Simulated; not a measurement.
**FeO2: magnetic states**

An exercise on one series of results from a longer session: the logs are not shown, and one member is left open.

Method: DFT PBE, scalar-relativistic, plane waves, PAW.

2 further runs of the same task are left out: 2 that didn't finish.

### The structure to begin with

Symmetry: R-3m, No. 166, trigonal system. Conventional cell: a = 2.992 Å, b = 2.992 Å, c = 14.763 Å, α = 90.00°, β = 90.00°, γ = 120.00°. Fe (site symmetry -3m) is surrounded by 6 O at 1.98 Å. O (site symmetry 3m) is surrounded by 3 Fe at 1.98 Å.

Structure file:

```
Fe O
1.0
     1.49585    0.86363    4.92114
    -1.49585    0.86363    4.92114
     0.00000   -1.72726    4.92114
Fe O
1 2
Direct
  0.50000 0.50000 0.50000
  0.76792 0.76792 0.76792
  0.23208 0.23208 0.23208
```

The structure comes from the Materials Project (structure only); it is used as listed.

Set-up of the first run:

The input, input.yaml:

```yaml
crystal:
  lattice:
    - [1.4958539147, 0.8636316603, 4.9211385085]
    - [-1.4958539147, 0.8636316603, 4.9211385085]
    - [0.0, -1.7272633207, 4.9211385085]
  atoms:
    - { symbol: Fe, position: [0.5, 0.5, 0.5], spin: 4.0 }
    - { symbol: O, position: [0.767916, 0.767916, 0.767916] }
    - { symbol: O, position: [0.232084, 0.232084, 0.232084] }
basis:
  ecutwfc: 420
kpoints:
  mp_grid: { grid: [6, 6, 6] }
hamiltonian:
  xc: pbe
scf:
  occupations: { method: gaussian, width: 0.1 }
output:
  forces: true
  stress: true
  eigenvalues: true
  populations: true
magnetization:
  spin_polarized: true
```

Run with:

```bash
$ dft run input.yaml --threads 1 --pin off --max-ram 2560MiB --backend cpu --events-out ev --progress --plain --runs-dir out
```

Among the steps run: Quick check of gap, pressure and forces; The base run; Start: no spin polarisation; Start: ferromagnetic; Start: large parallel starting moments; Magnetic start: antiferromagnetic, doubled cell, propagation vector (0, 0, 1/2); Magnetic start: antiferromagnetic, doubled cell, propagation vector (0, 1/2, 1/2); Magnetic start: antiferromagnetic, doubled cell, propagation vector (1/2, 1/2, 1/2); Magnetic start: small parallel starting moments.

One of the session's tables, all rows but one given; the rest of the session is left out.

It belongs to the step «Which state is lowest». 

```
                                                              start  energy above the lowest (meV/atom)  pressure (GPa)
    antiferromagnetic, doubled cell, propagation vector (0, 0, 1/2)                                0.00           -17.4
  antiferromagnetic, doubled cell, propagation vector (0, 1/2, 1/2)                                0.10           -17.4
                                                      ferromagnetic                                27.5           -19.3
                                    small parallel starting moments                                27.5           -19.3
                                    large parallel starting moments                                27.5           -19.3
antiferromagnetic, doubled cell, propagation vector (1/2, 1/2, 1/2)                                   ?               ?
                                                            no spin                                 188           -22.9
```

Q: Estimate the row for antiferromagnetic, doubled cell, propagation vector (1/2, 1/2, 1/2) from the others.

**Answer.** energy above the lowest (meV/atom): 27.7; pressure (GPa): -19.3. In the column «energy above the lowest (meV/atom)» it lies between large parallel starting moments (27.5) and no spin (188).

To keep in mind: Without a U such compounds often come out metallic though many are antiferromagnetic insulators.

Time and hardware: 9 of the runs behind this (PBE single point; inputs of 3 to 6 atoms) took 6 s to 5.2 min of wall time each (median 1.8 min), on one thread of Arm Neoverse V2. The hosts were shared, and the program was a development build.
